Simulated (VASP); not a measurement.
# NaScSe2 (R-3m) in VASP: notebook

Runs on NaScSe2. Level: PBEsol. Tasks: single point.

Program: VASP 6.6.1. These are calculated values, not measurements. Logs are shortened: lines on timing, memory, paths and dates and some standing lists are left out, and cuts for length are marked.

### Step 1. The undisturbed crystal

The structure is trigonal, space group R-3m (No. 166). Conventional cell: a = 3.919 Å, b = 3.919 Å, c = 20.708 Å, α = 90.00°, β = 90.00°, γ = 120.00°. Na (site symmetry -3m) is surrounded by 6 Se at 2.98 Å. Sc (site symmetry -3m) is surrounded by 6 Se at 2.72 Å. Se (site symmetry 3m) has 3 Sc at 2.72 Å and 3 Na at 2.98 Å as nearest neighbours.

### Step 2. Single point, PBEsol (Se replaced by O, lengths x 0.887, strained and moved within the space group)

Input file INCAR:

```
SYSTEM = NaScO2
ALGO = Fast ; EDIFF = 1E-6
ENCUT = 520 ; GGA = PS
ISIF = 2 ; ISMEAR = 0
LASPH = .True. ; LCHARG = .False.
LREAL = .False. ; LWAVE = .False.
NBANDS = 23 ; NELM = 100
PREC = Accurate ; SIGMA = 0.1
```

Input file KPOINTS:

```
k-points
0
Gamma
  6 6 6
  0 0 0
```

Input file POSCAR:

```
NaScO2
1.0
    1.7009273362      0.9820308554      5.9916512992
   -1.7009273362      0.9820308554      5.9916512992
    0.0000000000     -1.9640617109      5.9916512992
Na Sc O
1 1 2
Direct
    0.0000000000      0.0000000000      0.0000000000
    0.5000000000      0.5000000000      0.5000000000
    0.2395800000      0.2395800000      0.2395800000
    0.7604200000      0.7604200000      0.7604200000
```

Potentials or basis: VASP PAW PBE potentials, release 64 (Na_pv, Sc_sv, O).

Run with:

```bash
$ cat potpaw_PBE.64/Na_pv/POTCAR potpaw_PBE.64/Sc_sv/POTCAR potpaw_PBE.64/O/POTCAR > POTCAR
$ mpirun -np 1 vasp_std > vasp.out
```

OUTCAR:

```text
SYSTEM = NaScO2
   EDIFF = 1E-6
   ENCUT = 520
   GGA = PS
   ISIF = 2
   ISMEAR = 0
   LASPH = .True.
   LREAL = .False.
   NELM = 100
   PREC = Accurate

 ion  position               nearest neighbor table
   1  0.000  0.000  0.000-
   2  0.500  0.500  0.500-   3 2.36   3 2.36   4 2.36   4 2.36   3 2.36   4 2.36
   3  0.240  0.240  0.240-   2 2.36   2 2.36   2 2.36
   4  0.760  0.760  0.760-   2 2.36   2 2.36   2 2.36

  LATTYP: Found a trigonal (rhomboedric) cell.
 ALAT       =     6.3053488163
 COS(alpha) =     0.8544596941

  Lattice vectors:

 A1 = (   1.7009273362,   0.9820308554,   5.9916512992)
 A2 = (  -1.7009273362,   0.9820308554,   5.9916512992)
 A3 = (   0.0000000000,  -1.9640617109,   5.9916512992)

Analysis of symmetry for initial positions (statically):
=====================================================================
 Subroutine PRICEL returns:
 Original cell was already a primitive cell.

 Routine SETGRP: Setting up the symmetry group for a
 trigonal (rhombohedral) supercell.

 Subroutine GETGRP returns: Found 12 space group operations
 (whereof 12 operations were pure point group operations)
 out of a pool of 12 trial point group operations.

The static configuration has the point symmetry D_3d.

Analysis of symmetry for dynamics (positions and initial velocities):
=====================================================================
 Subroutine PRICEL returns:
 Original cell was already a primitive cell.

 Routine SETGRP: Setting up the symmetry group for a
 trigonal (rhombohedral) supercell.

 Subroutine GETGRP returns: Found 12 space group operations
 (whereof 12 operations were pure point group operations)
 out of a pool of 12 trial point group operations.

The dynamic configuration has the point symmetry D_3d.

 Subroutine INISYM returns: Found 12 space group operations
 (whereof 12 operations are pure point group operations),
 and found     1 'primitive' translations

----------------------------------------------------------------------------------------

                                     Primitive cell

  volume of cell :      60.0494

  direct lattice vectors                    reciprocal lattice vectors
     1.700927336  0.982030855  5.991651299     0.293957296  0.169716324  0.055632966
    -1.700927336  0.982030855  5.991651299    -0.293957296  0.169716324  0.055632966
     0.000000000 -1.964061711  5.991651299     0.000000000 -0.339432648  0.055632966

  length of vectors
     6.305348816  6.305348816  6.305348816     0.343961552  0.343961552  0.343961552

  position of ions in fractional coordinates (direct lattice)
     0.000000000  0.000000000  0.000000000
     0.500000000  0.500000000  0.500000000
     0.239580000  0.239580000  0.239580000
     0.760420000  0.760420000  0.760420000

  ion indices of the primitive-cell ions
   primitive index   ion index
                 1           1
                 2           2
                 3           3
                 4           4

----------------------------------------------------------------------------------------

 KPOINTS: k-points

Automatic generation of k-mesh.
 Grid dimensions read from file:
 generate k-points for:    6    6    6

 Generating k-lattice:

  Cartesian coordinates                     Fractional coordinates (reciprocal lattice)
     0.048992883  0.028286054  0.009272161     0.166666667  0.000000000  0.000000000
    -0.048992883  0.028286054  0.009272161     0.000000000  0.166666667  0.000000000
     0.000000000 -0.056572108  0.009272161    -0.000000000 -0.000000000  0.166666667

  Length of vectors
     0.057326925  0.057326925  0.057326925

  Shift w.r.t. Gamma in fractional coordinates (k-lattice)
     0.000000000  0.000000000  0.000000000

 Subroutine IBZKPT returns following result:
 ===========================================

 Found     32 irreducible k-points:

 Following reciprocal coordinates:
            Coordinates               Weight
  0.000000  0.000000  0.000000      1.000000
  0.166667 -0.000000  0.000000      6.000000
  0.333333 -0.000000  0.000000      6.000000
  0.500000  0.000000  0.000000      3.000000
  0.166667  0.166667  0.000000      6.000000
  0.333333  0.166667  0.000000     12.000000
[... 16 lines left out ...]
  0.500000  0.500000  0.166667      6.000000
 -0.333333  0.500000  0.166667     12.000000
 [... further k-points ...]
   k-points           NKPTS =     32   k-points in BZ     NKDIM =     32   number of bands    NBANDS=     23
   number of dos      NEDOS =    301   number of ions     NIONS =      4
   total plane-waves  NPLWV = 110592
   dimension x,y,z NGX =    48 NGY =   48 NGZ =   48
   dimension x,y,z NGXF=    96 NGYF=   96 NGZF=   96
   ions per type =               1   1   2
   NGX,Y,Z   is equivalent  to a cutoff of  12.66, 12.66, 12.66 a.u.
   NGXF,Y,Z  is equivalent  to a cutoff of  25.31, 25.31, 25.31 a.u.
 SYSTEM =  NaScO2
   PREC   = accura    normal or accurate (medium, high low for compatibility)
   ISTART =      0    job   : 0-new  1-cont  2-samecut
   ICHARG =      2    charge: 1-file 2-atom 10-const
   ISPIN  =      1    spin polarized calculation?
   LNONCOLLINEAR =      F non collinear calculations
   LSORBIT =      F    spin-orbit coupling
   LASPH  =      T    aspherical Exc in radial PAW
   ENCUT  =  520.0 eV  38.22 Ry    6.18 a.u.  11.72 11.72 11.72*2*pi/ulx,y,z
   NELM   =    100;   NELMIN=  2; NELMDL= -5     # of ELM steps
   EDIFF  = 0.1E-05   stopping-criterion for ELM
   LREAL  =      F    real-space projection
   EDIFFG = 0.1E-04   stopping-criterion for IOM
   NSW    =      0    number of steps for IOM
   IBRION =     -1    ionic relax: 0-MD 1-quasi-New 2-CG
   NFREE  =      0    steps in history (QN), initial steepest desc. (CG)
   ISIF   =      2    stress and relaxation
   ISYM   =      2    0-nonsym 1-usesym 2-fastsym
   POTIM  = 0.5000    time-step for ionic-motion
   TEBEG  =    0.0;   TEEND  =   0.0 temperature during run
   PSTRESS=    0.0 pullay stress
   NELECT =      30.0000    total number of electrons
   NUPDOWN=      -1.0000    fix difference up-down
   EMIN   =  10.00;   EMAX   =-10.00  energy-range for DOS
   EFERMI =   0.00;   METHOD = LEGACY
   ISMEAR =     0;   SIGMA  =   0.10  broadening in eV -4-tet -1-fermi 0-gaus
   EFERMI_NEDOS =   21; number of points for ismear=-14 and -15
   IALGO  =     68    algorithm
   IMIX   =      4    mixing-type and parameters
     AMIX     =   0.40;   BMIX     =  1.00
     AMIX_MAG =   1.60;   BMIX_MAG =  1.00
  volume/ion in A,a.u.               =      15.01       101.31
  Fermi-wavevector in a.u.,A,eV,Ry     =   1.299010  2.454772 22.958823  1.687426
  Thomas-Fermi vector in A             =   2.430301
   LORBIT       =      0    0 simple, 1 ext, 2 COOP (PROOUT), +10 PAW based schemes
   GGA     = PS    functional components
   LHFCALC =     F    Hartree Fock is set to
   AEXX    =    0.0000 exact exchange contribution
   IVDW    =     0    specifies the selected vdW correction
   LEPSILON=     F    determine dielectric tensor
   LRPA    =     F    only Hartree local field effects (RPA)
 non-spin polarized calculation
 RMM-DIIS sequential band-by-band and
 Gauss-broadening in eV      SIGMA  =   0.10
  energy-cutoff  :      520.00
  volume of cell :       60.05
 maximum number of plane-waves:      1649
   NGX = 23   NGY = 23   NGZ = 23

 number of electron      29.9999994 magnetization

 Free energy of the ion-electron system (eV)
  ---------------------------------------------------
  ext. energy  EPLUGINS =         0.00000000
  ---------------------------------------------------
  free energy    TOTEN  =       -28.61705683 eV

  energy without entropy =      -28.61705683  energy(sigma->0) =      -28.61705683

 E-fermi :   1.0429     XC(G=0):  -9.6368

 val. band max:        0.5671986273   @ k =   0.0000   0.0000   0.0000
 cond. band min:       3.5202410383   @ k =   0.5000   0.5000   0.0000
 fundamental gap:      2.9530424110
 Fermi energy:         1.0428690396

 k-point     1 :       0.0000    0.0000    0.0000
  band No.  band energies     occupation
      1     -47.6946      2.00000
      2     -26.3760      2.00000
      3     -26.2214      2.00000
      4     -26.2214      2.00000
      5     -20.5934      2.00000
      6     -20.5821      2.00000
[... 15 lines left out ...]
     22       7.8996      0.00000
     23       9.7072      0.00000

 k-point     2 :       0.1667   -0.0000    0.0000
  band No.  band energies     occupation
      1     -47.6885      2.00000
      2     -26.3617      2.00000
      3     -26.2815      2.00000
      4     -26.2337      2.00000
      5     -20.6027      2.00000
      6     -20.5877      2.00000
[... 15 lines left out ...]
     22       8.8953      0.00000
     23       9.9645      0.00000

 k-point     3 :       0.3333   -0.0000    0.0000
  band No.  band energies     occupation
      1     -47.6763      2.00000
      2     -26.4005      2.00000
      3     -26.3318      2.00000
      4     -26.2581      2.00000
      5     -20.6432      2.00000
      6     -20.5948      2.00000
[... 15 lines left out ...]
     22       9.6465      0.00000
     23      10.8561      0.00000

 k-point     4 :       0.5000    0.0000    0.0000
  band No.  band energies     occupation
      1     -47.6702      2.00000
      2     -26.4580      2.00000
      3     -26.3175      2.00000
      4     -26.2703      2.00000
      5     -20.6631      2.00000
      6     -20.5990      2.00000
[... 15 lines left out ...]
     22       9.4297      0.00000
     23       9.7956      0.00000

 k-point     5 :       0.1667    0.1667    0.0000
  band No.  band energies     occupation
      1     -47.6885      2.00000
      2     -26.3617      2.00000
      3     -26.2815      2.00000
      4     -26.2337      2.00000
      5     -20.6027      2.00000
      6     -20.5878      2.00000
[... 15 lines left out ...]
     22       8.7699      0.00000
     23      10.1226      0.00000

 k-point     6 :       0.3333    0.1667    0.0000
  band No.  band energies     occupation
      1     -47.6794      2.00000
      2     -26.3587      2.00000
      3     -26.3406      2.00000
      4     -26.2635      2.00000
      5     -20.6290      2.00000
      6     -20.5968      2.00000
[... 15 lines left out ...]
     22       9.4350      0.00000
     23      10.9475      0.00000

 k-point     7 :       0.5000    0.1667    0.0000
  band No.  band energies     occupation
      1     -47.6702      2.00000
      2     -26.4264      2.00000
      3     -26.3190      2.00000
      4     -26.3015      2.00000
      5     -20.6522      2.00000
      6     -20.6098      2.00000
[... 353 lines left out ...]
     22       8.6908      0.00000
     23      11.6876      0.00000

 k-point    21 :      -0.3333    0.3333    0.1667
  band No.  band energies     occupation
      1     -47.6702      2.00000
      2     -26.4265      2.00000
      3     -26.3190      2.00000
      4     -26.3015      2.00000
      5     -20.6520      2.00000
      6     -20.6097      2.00000
[... 15 lines left out ...]
     22       9.5683      0.00000
     23      10.7267      0.00000

 k-point    22 :      -0.1667    0.3333    0.1667
  band No.  band energies     occupation
      1     -47.6702      2.00000
      2     -26.4265      2.00000
      3     -26.3190      2.00000
      4     -26.3016      2.00000
      5     -20.6520      2.00000
      6     -20.6098      2.00000
[... 15 lines left out ...]
     22      10.3299      0.00000
     23      10.8358      0.00000

 k-point    23 :       0.5000    0.5000    0.1667
  band No.  band energies     occupation
      1     -47.6763      2.00000
      2     -26.4006      2.00000
      3     -26.3319      2.00000
      4     -26.2581      2.00000
      5     -20.6427      2.00000
      6     -20.5947      2.00000
[... 15 lines left out ...]
     22       9.0149      0.00000
     23      11.3747      0.00000

 k-point    24 :      -0.3333    0.5000    0.1667
  band No.  band energies     occupation
      1     -47.6702      2.00000
      2     -26.4265      2.00000
      3     -26.3191      2.00000
      4     -26.3015      2.00000
      5     -20.6518      2.00000
      6     -20.6097      2.00000
[... 15 lines left out ...]
     22       9.7982      0.00000
     23      10.7899      0.00000

 [... further k-points ...]

------------------------ aborting loop because EDIFF is reached ----------------------------------------

  FORCE on cell =-STRESS in cart. coord.  units (eV):
  Direction    XX          YY          ZZ          XY          YZ          ZX
  --------------------------------------------------------------------------------------
  -------------------------------------------------------------------------------------
  Total       -7.9784189     -7.9784189     -9.1687448     -0.0000000      0.0000000      0.0000000
  in kB     -212.8720991   -212.8720991   -244.6311694     -0.0000000      0.0000000      0.0000000
  external PRESSURE =    -223.4584558 kB  Pullay stress =       0.0000000 kB

 VOLUME and BASIS-vectors are now :
 -----------------------------------------------------------------------------
  energy-cutoff  :      520.00
  volume of cell :       60.05
      direct lattice vectors                 reciprocal lattice vectors
     1.700927336  0.982030855  5.991651299     0.293957296  0.169716324  0.055632966
    -1.700927336  0.982030855  5.991651299    -0.293957296  0.169716324  0.055632966
     0.000000000 -1.964061711  5.991651299     0.000000000 -0.339432648  0.055632966

 POSITION                                       TOTAL-FORCE (eV/Angst)
 -----------------------------------------------------------------------------------
      0.00000      0.00000      0.00000        -0.000000      0.000000      0.000000
      0.00000     -0.00000      8.98748         0.000000      0.000000     -0.000000
      0.00000     -0.00000      4.30644        -0.000000      0.000000     -2.328939
      0.00000     -0.00000     13.66851        -0.000000     -0.000000      2.328939
 -----------------------------------------------------------------------------------
    total drift:                               -0.000000      0.000000     -0.000000

  FREE ENERGIE OF THE ION-ELECTRON SYSTEM (eV)
  ---------------------------------------------------
  free  energy   TOTEN  =       -28.6170568297 eV

  energy  without entropy=      -28.6170568297  energy(sigma->0) =      -28.61705683
```

Run time: 1.7 min. Hardware: 1 thread of Intel Xeon 6975P-C (Granite Rapids), shared host; peak memory 0.35 GiB.

What came out:

| Quantity | Value |
| --- | --- |
| Free energy | -28.6171 eV |
| Pressure | -22.3 GPa |
| Largest force | 2.329 eV/Å |
| Band gap on the k mesh | 2.95 eV, indirect (least direct gap 3.51 eV) |

Forces on the atoms (eV/Å):
```
Na   0.000  0.000  0.000
Sc   0.000  0.000  0.000
O    0.000  0.000 -2.329
O    0.000  0.000  2.329
```

Levels at points of the mesh, in eV from the valence-band top:
| k point | band 12 | band 13 | band 14 | band 15 | band 16 | band 17 | band 18 | band 19 |
| --- | --- | --- | --- | --- | --- | --- | --- | --- |
| (0.00, 0.00, 0.00) | -1.20 | -0.23 | 0.00 | 0.00 | 3.52 | 3.78 | 3.78 | 3.98 |
| (0.50, 0.00, 0.00) | -1.39 | -1.14 | -0.84 | -0.53 | 3.10 | 4.64 | 4.76 | 5.34 |
| (0.50, 0.50, 0.00) | -1.11 | -1.10 | -0.67 | -0.56 | 2.95 | 4.66 | 4.76 | 5.50 |
| (0.50, 0.50, 0.50) | -1.17 | -1.17 | -0.05 | -0.05 | 3.79 | 3.79 | 3.91 | 5.39 |

Caveat: so large a pressure means that the cell lies far from this level's equilibrium, or that cutoff or potentials fall short; the potentials were made for another functional, which shifts forces and pressure.

### Step 3. Single point, PBEsol (strained and moved within the space group)

Input file INCAR:

```
PREC = Accurate ; ENCUT = 520
EDIFF = 1E-6 ; ISMEAR = 0
SIGMA = 0.02 ; LREAL = False
LASPH = True ; NELM = 100
ALGO = Fast ; ISIF = 2
LWAVE = False ; LCHARG = True
GGA = PS ; LELF = True
LVHAR = True ; NBANDS = 23
```

Input file KPOINTS:

```
Automatic mesh
0
Gamma
  9 9 9
```

Input file POSCAR:

```
NaScSe2
1.0
    2.0137119264      1.1626171228      7.1969998488
   -2.0137119264      1.1626171228      7.1969998488
    0.0000000000     -2.3252342456      7.1969998488
Na Sc Se
1 1 2
Direct
    0.0000000000      0.0000000000      0.0000000000
    0.5000000000      0.5000000000      0.5000000000
    0.2293360396      0.2293360396      0.2293360396
    0.7706639604      0.7706639604      0.7706639604
```

Potentials or basis: VASP PAW PBE potentials, release 64 (Na_pv, Sc_sv, Se).

Run with:

```bash
$ cat potpaw_PBE.64/Na_pv/POTCAR potpaw_PBE.64/Sc_sv/POTCAR potpaw_PBE.64/Se/POTCAR > POTCAR
$ mpirun -np 1 vasp_std > vasp.out
```

It took 8 min on 1 thread of Intel Xeon 6975P-C (Granite Rapids), shared host; peak memory 0.56 GiB.

The run converged. Its results:

| Quantity | Value |
| --- | --- |
| Free energy | -21.7716 eV |
| Pressure | -1.5 GPa |
| Largest force | 1.007 eV/Å |
| Band gap on the k mesh | 1.63 eV, indirect (least direct gap 1.98 eV) |

Forces on the atoms (eV/Å):
```
Na   0.000  0.000  0.000
Sc   0.000  0.000  0.000
Se   0.000  0.000  1.007
Se   0.000  0.000 -1.007
```

Stress tensor (GPa, compression positive):
```
-1.90  0.00  0.00
 0.00 -1.90  0.00
 0.00  0.00 -0.78
```

Levels at points of the mesh, in eV from the valence-band top:
```csv
k point,band 13,band 14,band 15,band 16,band 17,band 18
"(0.00, 0.00, 0.00)",-0.43,0.00,0.00,1.98,1.98,2.30
```

Caveat: the PAW data sets were made with another functional, which shifts forces and pressure a little; an odd mesh through Γ misses points on the zone boundary, where band edges often lie.
